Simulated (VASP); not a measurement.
# CdTe in VASP: further runs

The runs below take CdTe through single point, with PBE.

All numbers are computed with VASP 6.6.1; they aren't measurements. Logs are shortened: lines on timing, memory, paths and dates and some standing lists are left out, and cuts for length are marked.

### 1 Starting point

The cell holds a slab with vacuum, 8 atoms: a = 4.676 Å, b = 4.676 Å, c = 16.407 Å, α = 90.00°, β = 90.00°, γ = 60.64°.

### 2 Single point, PBE

Contents of INCAR:

```
PREC = Accurate
ENCUT = 400
EDIFF = 1E-7
ISMEAR = 0
SIGMA = 0.05
LREAL = F
LASPH = T
NELM = 120
ALGO = Normal
ISIF = 2
LWAVE = F
LCHARG = F
LDIPOL = T
IDIPOL = 3
DIPOL = 0.5 0.5 0.500
GGA = PE
NBANDS = 52
LVHAR = T
LVACPOTAV = T
```

Contents of KPOINTS:

```
Automatic mesh
0
Gamma
  7 7 1
```

Contents of POSCAR:

```
CdTe
1.0
    4.6757524138      0.0000000000      0.0000000000
    2.2923268944      4.0752788916      0.0000000000
    0.0000000000      0.0000000000     16.4073250066
Cd Te
4 4
Direct
    0.8484730000      0.8484730000      0.1218967747
    0.1515270000      0.1515270000      0.3546252358
    0.8484730000      0.8484730000      0.5873536970
    0.1515270000      0.1515270000      0.8200821581
    0.1821900000      0.1821900000      0.1799178419
    0.8178100000      0.8178100000      0.4126463030
    0.1821900000      0.1821900000      0.6453747642
    0.8178100000      0.8178100000      0.8781032253
```

Potentials or basis: VASP PAW PBE potentials, release 64 (Cd, Te).

Run with:

```console
cat potpaw_PBE.64/Cd/POTCAR potpaw_PBE.64/Te/POTCAR > POTCAR
mpirun -np 1 vasp_std > vasp.out
```

OUTCAR:

```text
PREC = Accurate
   ENCUT = 400
   EDIFF = 1E-7
   ISMEAR = 0
   LREAL = F
   LASPH = T
   NELM = 120
   ISIF = 2
   GGA = PE

 Found     16 irreducible k-points:

 Following reciprocal coordinates:
            Coordinates               Weight
  0.000000  0.000000  0.000000      1.000000
  0.142857  0.000000  0.000000      4.000000
  0.285714  0.000000  0.000000      4.000000
  0.428571  0.000000  0.000000      4.000000
  0.142857  0.142857  0.000000      2.000000
  0.285714  0.142857  0.000000      4.000000
   k-points           NKPTS =     16   k-points in BZ     NKDIM =     16   number of bands    NBANDS=     52
   number of dos      NEDOS =    301   number of ions     NIONS =      8
   total plane-waves  NPLWV =  97200
   dimension x,y,z NGX =    30 NGY =   30 NGZ =  108
   dimension x,y,z NGXF=    60 NGYF=   60 NGZF=  216
   ions per type =               4   4
   NGX,Y,Z   is equivalent  to a cutoff of  10.67, 10.67, 10.94 a.u.
   NGXF,Y,Z  is equivalent  to a cutoff of  21.33, 21.33, 21.89 a.u.
 SYSTEM =  unknown system
   PREC   = accura    normal or accurate (medium, high low for compatibility)
   ISTART =      0    job   : 0-new  1-cont  2-samecut
   ICHARG =      2    charge: 1-file 2-atom 10-const
   ISPIN  =      1    spin polarized calculation?
   LNONCOLLINEAR =      F non collinear calculations
   LSORBIT =      F    spin-orbit coupling
   LASPH  =      T    aspherical Exc in radial PAW
   ENCUT  =  400.0 eV  29.40 Ry    5.42 a.u.   7.62  7.62 26.76*2*pi/ulx,y,z
   NELM   =    120;   NELMIN=  2; NELMDL= -5     # of ELM steps
   EDIFF  = 0.1E-06   stopping-criterion for ELM
   LREAL  =      F    real-space projection
   EDIFFG = 0.1E-05   stopping-criterion for IOM
   NSW    =      0    number of steps for IOM
   IBRION =     -1    ionic relax: 0-MD 1-quasi-New 2-CG
   NFREE  =      0    steps in history (QN), initial steepest desc. (CG)
   ISIF   =      2    stress and relaxation
   ISYM   =      2    0-nonsym 1-usesym 2-fastsym
   POTIM  = 0.5000    time-step for ionic-motion
   TEBEG  =    0.0;   TEEND  =   0.0 temperature during run
   PSTRESS=    0.0 pullay stress
   NELECT =      72.0000    total number of electrons
   NUPDOWN=      -1.0000    fix difference up-down
   EMIN   =  10.00;   EMAX   =-10.00  energy-range for DOS
   EFERMI =   0.00;   METHOD = LEGACY
   ISMEAR =     0;   SIGMA  =   0.05  broadening in eV -4-tet -1-fermi 0-gaus
   EFERMI_NEDOS =   21; number of points for ismear=-14 and -15
   IALGO  =     38    algorithm
   IMIX   =      4    mixing-type and parameters
     AMIX     =   0.40;   BMIX     =  1.00
     AMIX_MAG =   1.60;   BMIX_MAG =  1.00
  volume/ion in A,a.u.               =      39.08       263.73
  Fermi-wavevector in a.u.,A,eV,Ry     =   1.003468  1.896279 13.700355  1.006948
  Thomas-Fermi vector in A             =   2.136022
   LORBIT       =      0    0 simple, 1 ext, 2 COOP (PROOUT), +10 PAW based schemes
   GGA     = PE    functional components
   LHFCALC =     F    Hartree Fock is set to
   AEXX    =    0.0000 exact exchange contribution
   IVDW    =     0    specifies the selected vdW correction
   LEPSILON=     F    determine dielectric tensor
   LRPA    =     F    only Hartree local field effects (RPA)
 non-spin polarized calculation
 Gauss-broadening in eV      SIGMA  =   0.05
  energy-cutoff  :      400.00
  volume of cell :      312.64
 maximum number of plane-waves:      5715
   NGX = 15   NGY = 15   NGZ = 53

 dipolmoment           0.000000      0.000000     -0.206400 electrons x Angstroem

 number of electron      71.9999967 magnetization

 dipolmoment           0.000000      0.000000      0.243859 electrons x Angstroem

 Free energy of the ion-electron system (eV)
  ---------------------------------------------------
  ext. energy  EPLUGINS =         0.00000000
  ---------------------------------------------------
  free energy    TOTEN  =       -18.35169343 eV

  energy without entropy =      -18.35057078  energy(sigma->0) =      -18.35113210

 E-fermi :   1.8601     XC(G=0):  -7.9571

 val. band max:        1.8520972626   @ k =   0.0000   0.0000   0.0000
 cond. band min:       1.8680041384   @ k =   0.0000   0.0000   0.0000
 fundamental gap:      0.0159068758
 Fermi energy:         1.8600508302

 k-point     1 :       0.0000    0.0000    0.0000
  band No.  band energies     occupation
      1     -10.0842      2.00000
      2      -9.5828      2.00000
      3      -9.0959      2.00000
      4      -8.3635      2.00000
      5      -7.4549      2.00000
      6      -7.4527      2.00000
[... 40 lines left out ...]
     47       6.5223      0.00000
     48       6.5497      0.00000

 k-point     2 :       0.1429    0.0000    0.0000
  band No.  band energies     occupation
      1     -10.0404      2.00000
      2      -9.5419      2.00000
      3      -9.0559      2.00000
      4      -8.3243      2.00000
      5      -7.4410      2.00000
      6      -7.4231      2.00000
[... 40 lines left out ...]
     47       6.5786      0.00000
     48       6.7933      0.00000

 k-point     3 :       0.2857    0.0000    0.0000
  band No.  band energies     occupation
      1      -9.9424      2.00000
      2      -9.4509      2.00000
      3      -8.9666      2.00000
      4      -8.2377      2.00000
      5      -7.4126      2.00000
      6      -7.3577      2.00000
[... 40 lines left out ...]
     47       7.0805      0.00000
     48       7.1718      0.00000

 k-point     4 :       0.4286    0.0000    0.0000
  band No.  band energies     occupation
      1      -9.8650      2.00000
      2      -9.3792      2.00000
      3      -8.8961      2.00000
      4      -8.1704      2.00000
      5      -7.3927      2.00000
      6      -7.3346      2.00000
[... 40 lines left out ...]
     47       7.5755      0.00000
     48       7.7203      0.00000

 k-point     5 :       0.1429    0.1429    0.0000
  band No.  band energies     occupation
      1     -10.0393      2.00000
      2      -9.5408      2.00000
      3      -9.0547      2.00000
      4      -8.3231      2.00000
      5      -7.4386      2.00000
      6      -7.4249      2.00000
[... 40 lines left out ...]
     47       6.5638      0.00000
     48       6.7372      0.00000

 k-point     6 :       0.2857    0.1429    0.0000
  band No.  band energies     occupation
      1      -9.9678      2.00000
      2      -9.4743      2.00000
      3      -8.9894      2.00000
      4      -8.2598      2.00000
      5      -7.4203      2.00000
      6      -7.3717      2.00000
[... 40 lines left out ...]
     47       6.7318      0.00000
     48       6.9823      0.00000

 [... further k-points ...]

 [bands above 48 left out]

------------------------ aborting loop because EDIFF is reached ----------------------------------------

  FORCE on cell =-STRESS in cart. coord.  units (eV):
  Direction    XX          YY          ZZ          XY          YZ          ZX
  --------------------------------------------------------------------------------------
  -------------------------------------------------------------------------------------
  Total       -1.3212841     -1.3720854     -2.4569751      0.0451571     -0.0612342     -0.1047009
  in kB       -6.7711144     -7.0314534    -12.5911301      0.2314142     -0.3138039     -0.5365552
  external PRESSURE =      -8.7978993 kB  Pullay stress =       0.0000000 kB

 VOLUME and BASIS-vectors are now :
 -----------------------------------------------------------------------------
  energy-cutoff  :      400.00
  volume of cell :      312.64
      direct lattice vectors                 reciprocal lattice vectors
     4.675752414  0.000000000  0.000000000     0.213869322 -0.120300576  0.000000000
     2.292326894  4.075278892  0.000000000     0.000000000  0.245381979  0.000000000
     0.000000000  0.000000000 16.407325007     0.000000000  0.000000000  0.060948387

 POSITION                                       TOTAL-FORCE (eV/Angst)
 -----------------------------------------------------------------------------------
      5.91223      3.45776      2.00000        -0.051868     -0.030335     -0.194677
      1.05585      0.61751      5.81845         0.012438      0.007274      0.219359
      5.91223      3.45776      9.63690        -0.015438     -0.009029      0.165714
      1.05585      0.61751     13.45535         0.024818      0.014515      0.280634
      1.26951      0.74248      2.95197        -0.008666     -0.005068     -0.567829
      5.69856      3.33280      6.77042         0.035476      0.020748     -0.348826
      1.26951      0.74248     10.58887        -0.033238     -0.019439     -0.381695
      5.69856      3.33280     14.40733         0.036478      0.021334      0.827320
 -----------------------------------------------------------------------------------
    total drift:                                0.000036      0.000021      0.714263

  FREE ENERGIE OF THE ION-ELECTRON SYSTEM (eV)
  ---------------------------------------------------
  free  energy   TOTEN  =       -18.3516934347 eV

  energy  without entropy=      -18.3505707751  energy(sigma->0) =      -18.35113210
```

Wall time 4.2 min (1 thread of Intel Xeon Platinum 8488C (Sapphire Rapids), shared host); peak memory 0.36 GiB.

These settings aren't checked as converged: the numbers below hold their error.

Results:

| Item | Value |
| --- | --- |
| Free energy | -18.3517 eV |
| Largest force | 0.828 eV/Å |
| Band gap on the k mesh | 0.02 eV, direct |

Caveat: spin-orbit coupling is left out, which moves the levels of the heavy elements.

[end of part 1 of 2]
